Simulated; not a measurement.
**GdTiGe (P4/nmm): zero-pressure volume and bulk modulus with BLYP + D3(BJ)**

An exercise on one series of results from a longer session: the logs are not shown, and one member is left open.

Program: an electronic-structure code. Level of theory: DFT BLYP + D3(BJ) with U = 6 eV on Gd 4f, scalar-relativistic, plane waves, PAW. These are calculated values, not measurements.

3 further runs of the same task are left out: 1 that didn't finish, 2 set aside as unsound or not needed. Runs told in other sessions of the task aren't counted.

### The system as given

Symmetry: P4/nmm, No. 129, tetragonal system. The conventional cell has a = 4.061 Å, b = 4.061 Å, c = 7.756 Å, α = 90.00°, β = 90.00°, γ = 90.00°. Gd (site symmetry 4mm) is surrounded by 5 Ge at 3.00 to 3.23 Å and 4 Ti at 3.38 Å. Around Ti (site symmetry -4m2) lie 4 Ge at 2.73 Å and 4 Ti at 2.87 Å. Ge (site symmetry 4mm) has 4 Ti at 2.73 Å and 4 Gd at 3.00 Å in its first shell of neighbours.

Structure file:

```xyz
6
Lattice="4.0610 0.0000 0.0000 0.0000 4.0610 0.0000 0.0000 0.0000 7.7556" Properties=species:S:1:pos:R:3 pbc="T T T"
Gd    2.0305    0.0000    5.0502
Gd    0.0000    2.0305    2.7054
Ti    0.0000    0.0000    0.0000
Ti    2.0305    2.0305    0.0000
Ge    2.0305    0.0000    1.8235
Ge    0.0000    2.0305    5.9321
```

At PBE+U (U_eff = 6 eV on Gd 4f), an earlier run found 1.11 GPa for this cell of 21.317 Å³/atom (6×6×4 mesh), no gap, spin moments in the atoms' spheres Gd 7.24; Ti -0.42 μB.

The first run:

The input, input.yaml:

```yaml
crystal:
  lattice:
    - [4.0609742962, 0.0, 0.0]
    - [0.0, 4.0609742962, 0.0]
    - [0.0, 0.0, 7.7555652981]
  atoms:
    - { symbol: Gd, position: [0.5, 0.0, 0.6511652995], spin: 7.96 }
    - { symbol: Gd, position: [0.0, 0.5, 0.3488347005], spin: 7.96 }
    - { symbol: Ti, position: [0.0, 0.0, 0.0] }
    - { symbol: Ti, position: [0.5, 0.5, 0.0] }
    - { symbol: Ge, position: [0.5, 0.0, 0.2351215874] }
    - { symbol: Ge, position: [0.0, 0.5, 0.7648784126] }
basis:
  ecutwfc: 420
  ecutrho_ratio: 4
kpoints:
  mp_grid: { grid: [6, 6, 4] }
hamiltonian:
  xc: blyp
  dispersion: d3bj
  hubbard: { sites: [{ species: Gd, l: f, u_eff: 6.0 }] }
scf:
  occupations: { method: gaussian, width: 0.05 }
  lower_state_search: "off"
output:
  forces: true
  stress: true
  eigenvalues: true
  populations: true
magnetization:
  spin_polarized: true
relax:
  f_tol: 0.02
  max_steps: 40
  cell: { stress_tol: 0.2, fix: [volume] }
checkpoint:
  read: start.run
  write: ck
  compress: false
  write_wavefunctions: false
  write_every: 100000
```

start.run holds the state of a PBE+U run on this cell.

On the command line:

```sh
dft run input.yaml --threads 8 --pin off --max-ram 12288MiB --backend cpu --events-out ev --progress --plain --runs-dir out
```

Steps of the session up to this table: At the given cell; Stepping to 20.652 Å³/atom; Stepping to 20.165 Å³/atom; Volume × 0.98 of the new zero; Volume × 1.02 of the new zero; Volume × 0.96 of the new zero; Volume × 1.04 of the new zero.

One table of the session follows, with a row left open; its other results are not shown here.

It belongs to the step «Energy and pressure against volume». 

| volume (Å³/atom) | energy (meV/atom) | pressure (GPa) |
| --- | --- | --- |
| 19.359 | 10.12 | 4.21 |
| 19.762 | 2.39 | 1.99 |
| 20.165 | 0.00 | -0.01 |
| 20.569 | ? | ? |
| 20.972 | 9.06 | -3.42 |

**Question.** Estimate the row for volume (Å³/atom) = 20.569.

Worked estimate for «energy (meV/atom)». A straight line through the neighbours (20.165, 0.00) and (20.972, 9.06) gives 0.00 + (9.06 − 0.00) × (20.569 − 20.165) / (20.972 − 20.165) = 4.54; a parabola fitted to 3 rows on both sides gives 2.23.

As computed: energy (meV/atom): 2.40; pressure (GPa): -1.81. In «energy (meV/atom)» the line misses by +2.14 and the parabola by -0.17.

To keep in mind: Warnings in the runs' records: filled band counts differ across k points.

Time and hardware: 8 of the runs behind this (inputs of 6 atoms) needed 25 to 38 s of wall time each (median 33 s), on 8 threads of Arm Neoverse V1. Of these: PBE+U fixed-volume relaxation, 25 s. The hosts were shared with other jobs. The program was a development build.
